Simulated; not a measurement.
# What a change of settings does to a run on LaN

Structure from Materials Project entry mp-256 (possibly hypothetical), not relaxed further. The listed cell was then made from it by scaling, straining or moving an atom.

First run: DFT, r2SCAN, all-electron LAPW, scalar-relativistic.

Command: `dft run input.yaml --threads 1 --pin off --max-ram 2048MiB --backend cpu --events-out ev --progress --plain --runs-dir out` The run took about 16 s on 1 thread of a shared machine.

```yaml
crystal:
  lattice:
    - [0.0, 2.6235280695, 2.6235280695]
    - [2.6235280695, 0.0, 2.6235280695]
    - [2.6235280695, 2.6235280695, 0.0]
  atoms:
    - { symbol: La, position: [0.0, 0.0, 0.0] }
    - { symbol: "N", position: [0.5, 0.5, 0.5] }
kpoints:
  mp_grid: { grid: [12, 12, 12] }
scf:
  occupations: { method: fermi_dirac, width: 0.05 }
hamiltonian:
  xc: r2scan
  pseudopotentials: { kind: all_electron, lapw: { basis_error: 0.0005 } }
output:
  forces: true
  stress: true
  eigenvalues: true
```

Result: converged; pressure 4.64 GPa; a gap of under 0.03 eV on the k mesh; 9 SCF iterations.

Spin–orbit coupling is left out, though it moves levels of the heavy atoms by tenths of an eV or more.

The input is then changed:

```diff
@@ -14,4 +14,5 @@
   xc: r2scan
   pseudopotentials: { kind: all_electron, lapw: { basis_error: 0.0005 } }
+  hubbard: { sites: [{ species: La, l: f, u_eff: 8.0 }], double_counting: fll }
 output:
   forces: true
```

**Question.** Predict the outcome of the changed run.

**Answer.** It converged; pressure 7.74 GPa; a gap of under 0.03 eV on the k mesh; 9 SCF iterations.
